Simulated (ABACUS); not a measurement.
Here is an ABACUS 3.10.1 calculation.

Contents of INPUT:

```
INPUT_PARAMETERS
suffix              CeSb
calculation         scf
basis_type          pw
pseudo_dir          ./
symmetry            1
dft_functional      GGA_X_B88+GGA_C_LYP
ecutwfc             81
pseudo_rcut         10
nspin               1
nbands              17
ks_solver           dav
smearing_method     fd
smearing_sigma      0.00367493
scf_thr             1e-08
scf_nmax            100
mixing_type         broyden
mixing_beta         0.7
cal_force           1
cal_stress          1
out_chg             1
out_pot             2
out_elf             1
```

File STRU:

```
ATOMIC_SPECIES
Ce 140.1160 Ce.upf
Sb 121.7600 Sb.upf

LATTICE_CONSTANT
1.8897261246

LATTICE_VECTORS
0.0000000000 3.1995000000 3.1995000000
3.1995000000 0.0000000000 3.1995000000
3.1995000000 3.1995000000 0.0000000000

ATOMIC_POSITIONS
Direct

Ce
0.0
1
0.0000000000 0.0000000000 0.0000000000 1 1 1

Sb
0.0
1
0.5000000000 0.5000000000 0.5000000000 1 1 1
```

KPT

```
K_POINTS
0
Gamma
7 7 7 0 0 0
```

Potentials or basis: PseudoDojo NC SR 0.4.1 PBE standard, lanthanides 3+ (f in core), plane waves.

Command:

```sh
$ OMP_NUM_THREADS=1 mpirun -np 4 abacus > log
```

Estimate the band gap on the k mesh.

none (metal or under the smearing width).

Caveat: the 4f electrons are frozen in the core as for a trivalent ion, so they carry no moment and show no levels. The run has no spin-orbit coupling, so splittings on Ce, Sb are missing.

The BLYP single point behind this (2 atoms in its input) took 6.2 s of wall time on 4 MPI ranks of Intel Xeon 6975P-C (Granite Rapids). The host was shared, so the time is rough.
